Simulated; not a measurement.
**NaNiO2 (C2/m): other levels of theory at one geometry**

One table from this session's results is given with a row withheld; the runs are named, their logs left out.

Program: an electronic-structure code. Level of theory: DFT at several levels, plane waves, PAW. These are calculated values, not measurements.

1 further run of the same task is left out (set aside as unsound or not needed).

### The system as given

The structure is monoclinic, space group C2/m (No. 12). The conventional cell has a = 5.440 Å, b = 2.919 Å, c = 5.666 Å, α = 90.00°, β = 111.03°, γ = 90.00°. Na (site symmetry 2/m) has 6 O at 2.36 to 2.39 Å as nearest neighbours. Ni (site symmetry 2/m) is surrounded by 6 O at 1.95 to 2.22 Å. O (site symmetry m) has 3 Ni at 1.95 to 2.22 Å and 3 Na at 2.36 to 2.39 Å as nearest neighbours.

Cell or atoms stand a little off a more symmetric structure (R-3m at a tolerance of 0.3 Å), so results at this geometry aren't those of that ideal crystal.

Coordinates:

```xyz
4
Lattice="2.7198 -1.4597 -0.0090 2.7198 1.4597 -0.0090 -2.0156 0.0000 5.2953" Properties=species:S:1:pos:R:3 pbc="T T T"
Na    1.7120    0.0000    2.6386
Ni    0.0000    0.0000    0.0000
O    -0.0608    0.0000    4.2389
O     3.4849    0.0000    1.0384
```

An earlier run at PBE+U (U_eff = 6.2 eV on Ni 3d) left this cell at 10.499 Å³/atom and -0.02 GPa (12×12×6 mesh), metallic, moments in the atoms' spheres Ni 1.25; O -0.14 μB.

Levels to run: PBE+U with U = 1 eV on Ni 3d; PBE+U with U = 7 eV on Ni 3d; PBE+U with U = 6 eV on Ni 3d; PBE+U+SOC with U = 6.2 eV on Ni 3d, moments along [001]; HSE06; PBE+U+SOC with U = 6.2 eV on Ni 3d, moments along [111]. Hardware: 4 threads of Intel Xeon Platinum 8488C (Sapphire Rapids), shared host.

Set-up of the first run:

The input, input.yaml:

```yaml
crystal:
  lattice:
    - [2.7198258435, -1.4597483612, -0.0090038433]
    - [2.7198258435, 1.4597483612, -0.0090038433]
    - [-2.0155816759, 0.0, 5.2952546516]
  atoms:
    - { symbol: Na, position: [0.5, 0.5, 0.5] }
    - { symbol: Ni, position: [0.0, 0.0, 0.0], spin: 1.37 }
    - { symbol: O, position: [0.2857977559, 0.2857977559, 0.8014774582] }
    - { symbol: O, position: [0.7142022441, 0.7142022441, 0.1985225418] }
basis:
  ecutwfc: 420
  ecutrho_ratio: 4
kpoints:
  mp_grid: { grid: [12, 12, 6] }
hamiltonian:
  xc: pbe
  hubbard: { sites: [{ species: Ni, l: d, u_eff: 1.0 }] }
scf:
  occupations: { method: gaussian, width: 0.05 }
  lower_state_search: "off"
output:
  forces: true
  stress: true
  eigenvalues: true
  populations: true
  hubbard: { sites: [{ species: Ni, l: d }] }
  dos: { projected: true, de: 0.02 }
magnetization:
  spin_polarized: true
checkpoint:
  read: start.run
  write: ck
  compress: false
  write_wavefunctions: false
  write_every: 100000
```

start.run holds the state of a PBE+U run on this cell.

On the command line:

```bash
$ dft run input.yaml --threads 4 --pin off --max-ram 7168MiB --backend cpu --events-out ev --progress --plain --runs-dir out
```

Among the steps run: PBE+U with U = 1 eV on Ni 3d; PBE+U with U = 7 eV on Ni 3d; PBE+U with U = 6 eV on Ni 3d; Seeding on a coarse mesh: PBE+U+SOC with U = 6.2 eV on Ni 3d, moments along [001]; PBE+U+SOC with U = 6.2 eV on Ni 3d, moments along [001]; HSE06; Seeding on a coarse mesh: PBE+U+SOC with U = 6.2 eV on Ni 3d, moments along [111]; PBE+U+SOC with U = 6.2 eV on Ni 3d, moments along [111].

One of the session's tables, all rows but one given; the rest of the session is left out.

| level | pressure (GPa) | largest spin moment (μB) |
| --- | --- | --- |
| PBE+U with U = 6.2 eV on Ni 3d | 0.0 | 1.25 |
| PBE+U with U = 1 eV on Ni 3d | -4.8 | 0.77 |
| PBE+U with U = 6 eV on Ni 3d | -0.4 | 1.22 |
| PBE+U with U = 7 eV on Ni 3d | 1.6 | 1.34 |
| PBE+U+SOC with U = 6.2 eV on Ni 3d, moments along [001] | 0.0 | 1.24 |
| PBE+U+SOC with U = 6.2 eV on Ni 3d, moments along [111] | 0.0 | 1.24 |
| HSE06 | ? | ? |

**Question.** Estimate the row for HSE06.

**Answer.** pressure (GPa): -11.5; largest spin moment (μB): 0.96. In the column «pressure (GPa)» it is the lowest.

Limits of these values: Runs that start from the base's state can stay on it, so another U may have a lower state that wasn't reached. Warnings in the runs' records: filled band counts differ across k points, stress scf threshold loose, stability check not made, stress exchange threshold loose.
